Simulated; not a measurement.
## YRh: moving Y off its site

YRh, Pm-3m, a = 3.407 Å (as given, not relaxed at this level: 1.0 GPa). The structure is a COD entry; whether it is the stable form wasn't checked. The program: r2SCAN, PAW, 500 eV, Γ-centred 14×14×14 mesh on 2 atoms, Gaussian smearing 0.15 eV; no spin polarisation.

```yaml
crystal:
  lattice:
    - [3.40700, 0.00000, 0.00000]
    - [0.00000, 3.40700, 0.00000]
    - [0.00000, 0.00000, 3.40700]
  atoms:
    - { symbol: Y, position: [0.50000, 0.50000, 0.50000] }
    - { symbol: Rh, position: [0.00000, 0.00000, 0.00000] }
```

Atom 1 (Y) moves by x along the unit vector (0.707, -0.707, 0.000), with its periodic images; all else is held. y is the free energy of the cell over the start, F the force along the path summed over the moved atoms. Symmetry makes y even in x.

| x (Å) | y (meV) | F (eV/Å) |
| --- | --- | --- |
| -0.200 | ? | ? |
| -0.100 | 19.2 | 0.39 |
| 0.000 | 0.0 | 0.00 |
| 0.025 | 1.2 | -0.10 |
| 0.050 | 4.8 | -0.19 |
| 0.075 | 10.8 | -0.29 |
| 0.125 | 30.1 | -0.49 |
| 0.150 | 43.5 | -0.59 |
| 0.175 | 59.5 | -0.69 |

Fit y = c2 x² + c4 x⁴ to the energies of the other rows, give the force constant, and predict energy and force of the missing row.

Least squares on the rows shown. y = 1910 x² + 1065 x⁴. The force constant is 2 c2 = 3.82 eV/Å² (for all images moving together, not for a lone atom). With two atoms in a cubic cell this is the optical mode at Γ (in a metal it hangs on mesh and smearing): ω = 521.5 √(2 c2/μ) = 148 cm⁻¹ for μ = 47.70 u. The force −dy/dx at the missing row is 0.80 eV/Å (computed 0.80). At x = -0.200 the fit asked for gives 78.1 meV. The run gave 78.1 meV, the same to the digits shown.

Time and hardware: 9 of the runs behind this (r2SCAN single point; inputs of 2 atoms) needed 15 s to 1.9 min of wall time each (median 81 s), on one thread of Arm Neoverse V1. Launch command: `dft run input.yaml --threads 1 --pin off --max-ram 2560MiB --backend cpu --events-out ev --progress --plain --runs-dir out`. The hosts were shared, and the program was a development build.
